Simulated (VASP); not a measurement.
# Te4Mo3 (P1) in VASP: notebook

Runs on Te4Mo3. Level: PBE. Tasks: single point.

All numbers are computed with VASP 6.6.1; they aren't measurements. Logs are shortened: lines on timing, memory, paths and dates and some standing lists are left out, and cuts for length are marked.

## (1) The structure

The typed cell holds 14 atoms: a = 7.090 Å, b = 7.090 Å, c = 7.090 Å, α = 92.45°, β = 92.45°, γ = 92.45°.

## (2) Single point, PBE

INCAR

```
SYSTEM = Te4Mo3
PREC = Accurate
ENCUT = 520
EDIFF = 1E-6
ISMEAR = -1
SIGMA = 0.05
LREAL = .FALSE.
LASPH = .TRUE.
NELM = 100
ALGO = Fast
ISIF = 2
LWAVE = .FALSE.
LCHARG = .FALSE.
GGA = PE
NBANDS = 79
```

KPOINTS

```
regular mesh
0
G
  2 2 2
  0 0 0
```

POSCAR

```
Te4Mo3
1.0
    5.1193683600      2.9556670400      3.9141682600
   -5.1193683600      2.9556670400      3.9141682600
    0.0000000000     -5.9113390700      3.9141644800
Mo Te
6 8
Direct
    0.9604893907      0.2558801995      0.0838032636
    0.0749121315      0.9559968050      0.2488909107
    0.2613530478      0.0762919360      0.9502952010
    0.0419929250      0.7346422424      0.9309269696
    0.9355195778      0.0536350010      0.7402352554
    0.7394795533      0.9202731464      0.0494446936
    0.2889445036      0.2770385426      0.2859210773
    0.7104438060      0.7129866978      0.7051562386
    0.8768375996      0.6153537785      0.2515708972
    0.2533724901      0.8760965794      0.6324517097
    0.6177621759      0.2478384145      0.8670025648
    0.1096766540      0.3869544157      0.7497424917
    0.7658808905      0.1210446982      0.3787308938
    0.3667450384      0.7651537593      0.1267196755
```

Potentials or basis: VASP PAW PBE potentials, release 64 (Mo_sv, Te).

The run is started by

```console
$ cat potpaw_PBE.64/Mo_sv/POTCAR potpaw_PBE.64/Te/POTCAR > POTCAR
$ mpirun -np 1 vasp_std > vasp.out
```

OUTCAR:

```text
SYSTEM = Te4Mo3
   PREC = Accurate
   ENCUT = 520
   EDIFF = 1E-6
   ISMEAR = -1
   LREAL = .FALSE.
   LASPH = .TRUE.
   NELM = 100
   ISIF = 2
   GGA = PE

 ion  position               nearest neighbor table
   1  0.960  0.256  0.084-   2 2.61   7 2.68   3 2.71  13 2.74   5 2.77   6 2.79  12 2.81  11 2.82
                             9 2.86
   2  0.075  0.956  0.249-   1 2.61  14 2.67   7 2.68   4 2.69   3 2.69  13 2.70   6 2.71   9 2.74
                            10 3.04
   3  0.261  0.076  0.950-  10 2.61   5 2.69   2 2.69  14 2.70   1 2.71   7 2.72   4 2.82  11 2.85
                            12 2.89
   4  0.042  0.735  0.931-  14 2.63   2 2.69   6 2.71   9 2.75   8 2.78   5 2.80  12 2.80   3 2.82
                            10 2.84
   5  0.936  0.054  0.740-  12 2.62   3 2.69  10 2.75   1 2.77   4 2.80   6 2.82   8 2.83  11 2.85
                            13 2.85
   6  0.739  0.920  0.049-  13 2.68   4 2.71   2 2.71   1 2.79   8 2.79   5 2.82   9 2.83  11 2.85
                            14 2.90
   7  0.289  0.277  0.286-   1 2.68   2 2.68   3 2.72  12 3.64  13 3.64
   8  0.710  0.713  0.705-   4 2.78   6 2.79   5 2.83  10 3.51   9 3.52  11 3.58
   9  0.877  0.615  0.252-   2 2.74   4 2.75   6 2.83   1 2.86   8 3.52
  10  0.253  0.876  0.632-   3 2.61   5 2.75   4 2.84   2 3.04   8 3.51
  11  0.618  0.248  0.867-   1 2.82   5 2.85   3 2.85   6 2.85   8 3.58
  12  0.110  0.387  0.750-   5 2.62   4 2.80   1 2.81   3 2.89   7 3.64
  13  0.766  0.121  0.379-   6 2.68   2 2.70   1 2.74   5 2.85   7 3.64
  14  0.367  0.765  0.127-   4 2.63   2 2.67   3 2.70   6 2.90

  LATTYP: Found a trigonal (rhomboedric) cell.
 ALAT       =     7.0897541018
 COS(alpha) =    -0.0427985306

  Lattice vectors:

 A1 = (   5.1193683600,   2.9556670400,   3.9141682600)
 A2 = (  -5.1193683600,   2.9556670400,   3.9141682600)
 A3 = (   0.0000000000,  -5.9113390700,   3.9141644800)

Analysis of symmetry for initial positions (statically):
=====================================================================
 Subroutine PRICEL returns:
 Original cell was already a primitive cell.

 Routine SETGRP: Setting up the symmetry group for a
 trigonal (rhombohedral) supercell.

 Subroutine GETGRP returns: Found  1 space group operations
 (whereof  1 operations were pure point group operations)
 out of a pool of 12 trial point group operations.

The static configuration has the point symmetry C_1 .

Analysis of symmetry for dynamics (positions and initial velocities):
=====================================================================
 Subroutine PRICEL returns:
 Original cell was already a primitive cell.

 Routine SETGRP: Setting up the symmetry group for a
 trigonal (rhombohedral) supercell.
[... 132 lines left out ...]
     AMIX_MAG =   1.60;   BMIX_MAG =  1.00
  volume/ion in A,a.u.               =      25.38       171.29
  Fermi-wavevector in a.u.,A,eV,Ry     =   1.176825  2.223877 18.842942  1.384917
  Thomas-Fermi vector in A             =   2.313182
   LORBIT       =      0    0 simple, 1 ext, 2 COOP (PROOUT), +10 PAW based schemes
   GGA     = PE    functional components
   LHFCALC =     F    Hartree Fock is set to
   AEXX    =    0.0000 exact exchange contribution
   IVDW    =     0    specifies the selected vdW correction
   LEPSILON=     F    determine dielectric tensor
   LRPA    =     F    only Hartree local field effects (RPA)
 non-spin polarized calculation
 RMM-DIIS sequential band-by-band and
  energy-cutoff  :      520.00
  volume of cell :      355.36
 maximum number of plane-waves:      9614
 NGX is ok and might be reduce to    54
   NGX = 27   NGY = 27   NGZ = 27

 number of electron     131.9999998 magnetization

 Free energy of the ion-electron system (eV)
  ---------------------------------------------------
  ext. energy  EPLUGINS =         0.00000000
  ---------------------------------------------------
  free energy    TOTEN  =       -93.60574723 eV

  energy without entropy =      -93.54716874  energy(sigma->0) =      -93.57645799

 E-fermi :   7.5231     XC(G=0): -10.2513

 val. band max:        7.4524750680   @ k =   0.0000   0.0000   0.0000
 cond. band min:       7.5670725460   @ k =   0.5000   0.5000   0.0000
 fundamental gap:      0.1145974780
 Fermi energy:         7.5231036960

 k-point     1 :       0.0000    0.0000    0.0000
  band No.  band energies     occupation
      1     -53.1387      2.00000
      2     -53.0499      2.00000
      3     -53.0275      2.00000
      4     -53.0198      2.00000
      5     -52.9462      2.00000
      6     -52.9211      2.00000
[... 637 lines left out ...]
     77       9.8998      0.00000
     78       9.9841      0.00000
 [bands above 78 left out]

------------------------ aborting loop because EDIFF is reached ----------------------------------------

  FORCE on cell =-STRESS in cart. coord.  units (eV):
  Direction    XX          YY          ZZ          XY          YZ          ZX
  --------------------------------------------------------------------------------------
  -------------------------------------------------------------------------------------
  Total        7.2584587      3.6135662      9.6021193      1.9090268     -1.2617196     -1.0769365
  in kB       32.7259498     16.2923549     43.2927274      8.6071601     -5.6886693     -4.8555447
  external PRESSURE =      30.7703440 kB  Pullay stress =       0.0000000 kB

 VOLUME and BASIS-vectors are now :
 -----------------------------------------------------------------------------
  energy-cutoff  :      520.00
  volume of cell :      355.36
      direct lattice vectors                 reciprocal lattice vectors
     5.119368360  2.955667040  3.914168260     0.097668299  0.056388782  0.085160758
    -5.119368360  2.955667040  3.914168260    -0.097668299  0.056388782  0.085160758
     0.000000000 -5.911339070  3.914164480     0.000000000 -0.112777674  0.085160686

 POSITION                                       TOTAL-FORCE (eV/Angst)
 -----------------------------------------------------------------------------------
      3.60715      3.09979      5.08910        -0.659358      0.565748     -0.569371
     -4.51060      1.57575      5.00935         0.562250     -0.857471      0.654764
      0.94740     -4.61955      5.04121        -0.721694     -0.290430      0.809135
     -3.54593     -3.20755      6.68368        -0.741931      0.975965     -0.651251
      4.51469     -1.45217      6.76912        -0.176564     -1.367893     -1.694089
     -0.92555      4.61339      6.69009         0.147407      0.823559     -0.468700
      0.06095     -0.01732      3.33449        -0.065193      0.185137      1.154602
     -0.01302      0.03877      8.33164        -0.049412     -0.000930      0.480817
      1.33863      2.92330      6.82538        -0.176250     -0.070563     -0.141454
     -3.18795     -0.40030      6.89645         0.280096      0.661183     -1.021797
      1.89378     -2.56672      6.78170         0.404549     -0.222798      0.238364
     -1.41949     -2.96411      4.87851         0.135863      0.218213      0.613094
      3.30115      0.38265      4.95399        -0.704234     -0.695186      0.056153
     -2.03960      2.59643      4.92644         1.764471      0.075467      0.539734
 -----------------------------------------------------------------------------------
    total drift:                                0.000397     -0.000473      0.000094

  FREE ENERGIE OF THE ION-ELECTRON SYSTEM (eV)
  ---------------------------------------------------
  free  energy   TOTEN  =       -93.6057472331 eV

  energy  without entropy=      -93.5471687391  energy(sigma->0) =      -93.57645799
```

OSZICAR:

```text
N       E                     dE             d eps       ncg     rms          rms(c)
DAV:   1     0.122145615445E+04    0.12215E+04   -0.71100E+04  1488   0.152E+03
DAV:   2    -0.174552777485E+02   -0.12389E+04   -0.12065E+04  1527   0.386E+02
DAV:   3    -0.952500746233E+02   -0.77795E+02   -0.75484E+02  1561   0.805E+01
DAV:   4    -0.981579543865E+02   -0.29079E+01   -0.28781E+01  1544   0.141E+01
DAV:   5    -0.982910143916E+02   -0.13306E+00   -0.13286E+00  1784   0.286E+00    0.378E+01
RMM:   6    -0.941553904800E+02    0.41356E+01   -0.11357E+01  1266   0.107E+01    0.159E+01
RMM:   7    -0.940573665291E+02    0.98024E-01   -0.67277E+00  1351   0.731E+00    0.561E+00
RMM:   8    -0.936220721184E+02    0.43529E+00   -0.13956E+00  1425   0.375E+00    0.254E+00
RMM:   9    -0.936295069003E+02   -0.74348E-02   -0.39737E-01  1577   0.185E+00    0.144E+00
RMM:  10    -0.936041077690E+02    0.25399E-01   -0.98684E-02  1554   0.962E-01    0.496E-01
RMM:  11    -0.936055220980E+02   -0.14143E-02   -0.27622E-02  1799   0.407E-01    0.339E-01
RMM:  12    -0.936055432222E+02   -0.21124E-04   -0.65541E-03  1719   0.218E-01    0.226E-01
RMM:  13    -0.936056572833E+02   -0.11406E-03   -0.19509E-03  1600   0.145E-01    0.653E-02
RMM:  14    -0.936057360726E+02   -0.78789E-04   -0.75865E-04  1827   0.709E-02    0.455E-02
RMM:  15    -0.936057466420E+02   -0.10569E-04   -0.21039E-04  1794   0.362E-02    0.359E-02
RMM:  16    -0.936057453743E+02    0.12677E-05   -0.61811E-05  1630   0.217E-02    0.137E-02
RMM:  17    -0.936057469692E+02   -0.15949E-05   -0.24525E-05  1578   0.115E-02    0.715E-03
RMM:  18    -0.936057472331E+02   -0.26388E-06   -0.62194E-06  1256   0.585E-03
   1 F= -.93605747E+02 E0= -.93576458E+02  d E =-.585785E-01
```

Wall time 5.4 min (1 thread of Intel Xeon Platinum 8488C (Sapphire Rapids), shared host); peak memory 0.48 GiB.

What came out:

```yaml
Free_energy: -93.6057 eV
Pressure: 3.1 GPa
Largest_force: 2.185 eV/Å
Band_gap_on_the_k_mesh: 0.11 eV, indirect (least direct gap 0.17 eV)
```

Forces on the atoms (eV/Å):
```
Mo  -0.659  0.566 -0.569
Mo   0.562 -0.857  0.655
Mo  -0.722 -0.290  0.809
Mo  -0.742  0.976 -0.651
Mo  -0.177 -1.368 -1.694
Mo   0.147  0.824 -0.469
Te  -0.065  0.185  1.155
Te  -0.049 -0.001  0.481
Te  -0.176 -0.071 -0.141
Te   0.280  0.661 -1.022
Te   0.405 -0.223  0.238
Te   0.136  0.218  0.613
Te  -0.704 -0.695  0.056
Te   1.764  0.075  0.540
```

Stress tensor (GPa, compression positive):
```
 3.27  0.86 -0.49
 0.86  1.63 -0.57
-0.49 -0.57  4.33
```

Levels at points of the mesh, in eV from the valence-band top:
| k point | band 64 | band 65 | band 66 | band 67 | band 68 | band 69 |
| --- | --- | --- | --- | --- | --- | --- |
| (0.00, 0.00, 0.00) | -0.22 | -0.14 | 0.00 | 0.68 | 0.76 | 1.50 |
| (0.50, 0.00, 0.00) | -0.28 | -0.11 | -0.07 | 0.34 | 0.42 | 1.44 |
| (0.00, 0.50, 0.00) | -0.32 | -0.06 | -0.02 | 0.20 | 0.40 | 1.42 |
| (0.00, 0.00, 0.50) | -0.28 | -0.12 | -0.03 | 0.38 | 0.48 | 1.49 |
| (0.50, 0.50, 0.00) | -0.53 | -0.29 | -0.14 | 0.11 | 0.35 | 1.23 |
| (0.50, 0.00, 0.50) | -0.51 | -0.24 | -0.05 | 0.12 | 0.42 | 1.30 |
| (0.00, 0.50, 0.50) | -0.58 | -0.27 | -0.10 | 0.18 | 0.38 | 1.31 |
| (0.50, 0.50, 0.50) | -0.63 | -0.47 | -0.41 | 0.22 | 0.30 | 1.36 |

Caveat: the k mesh is coarse (spacing up to 0.44 Å⁻¹), so the values aren't converged; spin-orbit coupling is left out, which moves the levels of the heavy elements; forces of over 1 eV/Å show positions far from the minimum, so gaps and moduli don't describe the material at rest. A k mesh can miss the band edges.

## (3) Single point, PBE

INCAR

```
SYSTEM = Te4Mo3
PREC = Accurate ; ENCUT = 520
EDIFF = 1E-7 ; ISMEAR = -1
SIGMA = 0.05 ; LREAL = .False.
LASPH = .True. ; NELM = 100
ALGO = Fast ; ISIF = 2
LWAVE = .False. ; LCHARG = .True.
GGA = PE ; LELF = .True.
LVHAR = .True. ; NBANDS = 79
```

KPOINTS

```
Automatic mesh
0
Gamma
  2 2 2
  0 0 0
```

POSCAR

```
Te4Mo3
1.0
    5.1193683600      2.9556670400      3.9141682600
   -5.1193683600      2.9556670400      3.9141682600
    0.0000000000     -5.9113390700      3.9141644800
Mo Te
6 8
Direct
    0.9595383445      0.2550254541      0.0774410302
    0.0729581562      0.9535808586      0.2497402896
    0.2604694260      0.0800663108      0.9530125386
    0.0342429535      0.7357677798      0.9305815958
    0.9340187971      0.0466265095      0.7416155559
    0.7409671831      0.9218957538      0.0437780969
    0.2928654367      0.2703023016      0.2856343211
    0.7138423690      0.7195735448      0.7037322884
    0.8744250619      0.6123370648      0.2575928730
    0.2601577404      0.8704531480      0.6366231565
    0.6197665780      0.2487114270      0.8596123069
    0.1014541627      0.3948007036      0.7461952528
    0.7702601227      0.1214955161      0.3808126589
    0.3655780906      0.7676183142      0.1326777663
```

Potentials or basis: VASP PAW PBE potentials, release 64 (Mo_sv, Te).

The run is started by

```console
$ cat potpaw_PBE.64/Mo_sv/POTCAR potpaw_PBE.64/Te/POTCAR > POTCAR
$ mpirun -np 1 vasp_std > vasp.out
```

OUTCAR:

```text
SYSTEM = Te4Mo3
   PREC = Accurate
   ENCUT = 520
   EDIFF = 1E-7
   ISMEAR = -1
   LREAL = .False.
   LASPH = .True.
   NELM = 100
   ISIF = 2
   GGA = PE

 ion  position               nearest neighbor table
   1  0.960  0.255  0.077-   2 2.64   3 2.68   7 2.73   5 2.74  13 2.76   6 2.76  12 2.80  11 2.80
                             9 2.89
   2  0.073  0.954  0.250-   1 2.64  14 2.65   7 2.67  13 2.68   4 2.68   3 2.70   6 2.71   9 2.75
                            10 3.09
   3  0.260  0.080  0.953-  10 2.64   7 2.66   1 2.68   5 2.70   2 2.70  14 2.72   4 2.86  11 2.88
                            12 2.96
   4  0.034  0.736  0.931-   6 2.64   2 2.68  14 2.69   8 2.72   5 2.73  12 2.77   9 2.78  10 2.85
                             3 2.86
   5  0.934  0.047  0.742-  12 2.69   3 2.70   4 2.73   8 2.74   1 2.74   6 2.75  10 2.79  11 2.84
                            13 2.84
   6  0.741  0.922  0.044-   4 2.64   2 2.71  13 2.72   8 2.75   5 2.75   1 2.76  11 2.85   9 2.89
                            14 2.94
[... 860 lines left out ...]

  FORCE on cell =-STRESS in cart. coord.  units (eV):
  Direction    XX          YY          ZZ          XY          YZ          ZX
  --------------------------------------------------------------------------------------
  -------------------------------------------------------------------------------------
  Total        7.9884628      3.5700490      9.3935358      3.5386295     -2.0990894     -2.0435398
  in kB       36.0172926     16.0961503     42.3522945     15.9544905     -9.4640881     -9.2136340
  external PRESSURE =      31.4885791 kB  Pullay stress =       0.0000000 kB

 VOLUME and BASIS-vectors are now :
 -----------------------------------------------------------------------------
  energy-cutoff  :      520.00
  volume of cell :      355.36
      direct lattice vectors                 reciprocal lattice vectors
     5.119368360  2.955667040  3.914168260     0.097668299  0.056388782  0.085160758
    -5.119368360  2.955667040  3.914168260    -0.097668299  0.056388782  0.085160758
     0.000000000 -5.911339070  3.914164480     0.000000000 -0.112777674  0.085160686

 POSITION                                       TOTAL-FORCE (eV/Angst)
 -----------------------------------------------------------------------------------
      3.60666      3.13207      5.05712        -0.651940      0.075232     -0.132920
     -4.50823      1.55781      4.99557         0.286906     -0.837412      0.722424
      0.92355     -4.62707      5.06316        -0.240966      0.041995     -0.003172
     -3.59136     -3.22509      6.65640         0.101184      0.967341      0.113549
      4.54289     -1.48548      6.74122        -0.437270     -0.396883     -0.925664
     -0.92624      4.65608      6.68008        -0.170222      0.128391     -0.131607
      0.11551     -0.02394      3.32235        -0.392376      0.071562      1.227516
     -0.02934      0.07670      8.36515        -0.065303     -0.159366     -0.254758
      1.34172      2.87165      6.82770        -0.155015      0.311349     -0.205931
     -3.12433     -0.42159      6.91725        -0.113708      0.504881     -0.844148
      1.89957     -2.51453      6.76403         0.243037     -0.409652      0.164725
     -1.50175     -2.94425      4.86316         0.670049     -0.104813      0.239578
      3.32127      0.38462      4.98105        -0.778863     -0.473769     -0.182869
     -2.05819      2.56505      4.95484         1.704486      0.281146      0.213279
 -----------------------------------------------------------------------------------
    total drift:                                0.000194      0.000329     -0.000055

  FREE ENERGIE OF THE ION-ELECTRON SYSTEM (eV)
  ---------------------------------------------------
  free  energy   TOTEN  =       -93.5806981651 eV

  energy  without entropy=      -93.5221881030  energy(sigma->0) =      -93.55144313
```

Run time: 7.2 min. Hardware: 1 thread of Intel Xeon Platinum 8488C (Sapphire Rapids), shared host; peak memory 0.49 GiB.

Results:

| Quantity | Value |
| --- | --- |
| Free energy | -93.5807 eV |
| Pressure | 3.1 GPa |
| Largest force | 1.741 eV/Å |
| Band gap on the k mesh | 0.03 eV, indirect (least direct gap 0.15 eV) |

Forces in eV/Å, atoms in the order of the input:
```
Mo  -0.652  0.075 -0.133
Mo   0.287 -0.837  0.722
Mo  -0.241  0.042 -0.003
Mo   0.101  0.967  0.114
Mo  -0.437 -0.397 -0.926
Mo  -0.170  0.128 -0.132
Te  -0.392  0.072  1.228
Te  -0.065 -0.159 -0.255
Te  -0.155  0.311 -0.206
Te  -0.114  0.505 -0.844
Te   0.243 -0.410  0.165
Te   0.670 -0.105  0.240
Te  -0.779 -0.474 -0.183
Te   1.704  0.281  0.213
```

Caveat: the k mesh is coarse (spacing up to 0.44 Å⁻¹), so the values aren't converged; spin-orbit coupling is left out, which moves the levels of the heavy elements; forces of over 1 eV/Å show positions far from the minimum, so gaps and moduli don't describe the material at rest.

(Part 1 of 2 ends here.)
